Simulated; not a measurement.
A run of the program is set up as follows.

The input input.yaml:

```yaml
crystal:
  lattice:
    - [5.364707, -1.869004, 0.0]
    - [5.364707, 1.869004, 0.0]
    - [-1.585762, 0.0, 3.873205]
  atoms:
    - { symbol: Mo, position: [0.616846, 0.616846, 0.307843] }
    - { symbol: Mo, position: [0.383154, 0.383154, 0.692157] }
    - { symbol: "N", position: [0.584995, 0.584995, 0.844912] }
    - { symbol: "N", position: [0.415005, 0.415005, 0.155088] }
    - { symbol: "N", position: [0.833405, 0.833405, 0.55653] }
    - { symbol: "N", position: [0.166595, 0.166595, 0.44347] }
hamiltonian:
  xc: revpbe
  pseudopotentials: { kind: paw }
kpoints:
  mp_grid: { grid: [8, 8, 7] }
scf:
  occupations: { method: fermi_dirac, width: 0.05 }
output:
  forces: true
  stress: true
  eigenvalues: true
  write_density: true
  write_potential: true
  elf: true
  volumetric_format: npy
relax:
  f_tol: 0.01
  max_steps: 40
  cell: { stress_tol: 0.05 }
```

Potentials or basis: built-in PAW.

Command:

```sh
$ dft run input.yaml --threads 2 --pin off --max-ram 5632MiB --backend cpu --events-out ev --progress --plain --runs-dir out
```

Estimate the space group after relaxing (to 0.05 Å).

C2/m (No. 12).

What does it give for the relaxed volume?

13.03 Å³/atom.

Predict the band gap on the k mesh.

none (metal or under the smearing width).

Final structure:
```
Mo N
1.0
     5.33040   -1.88570    0.05115
     5.33040    1.88570    0.05115
    -1.53869    0.00000    3.87330
Mo N
2 4
Direct
  0.61898 0.61898 0.29992
  0.38102 0.38102 0.70008
  0.58181 0.58181 0.83621
  0.41819 0.41819 0.16379
  0.82846 0.82846 0.59647
  0.17154 0.17154 0.40353
```

Caveat: the pressure holds a Pulay correction of +0.4 GPa for the finite cutoff; the PAW data sets come from PBE, with cores solved anew for the run's functional, which leaves a small shift of forces and pressure.

Time and hardware: the revPBE cell relaxation behind this (6 atoms in its input) took 48 s (wall time) on 2 threads of AMD EPYC 9R45 (Zen 5), with a peak memory of 0.57 GiB. The host was shared, so the time is rough. The program was a development build.
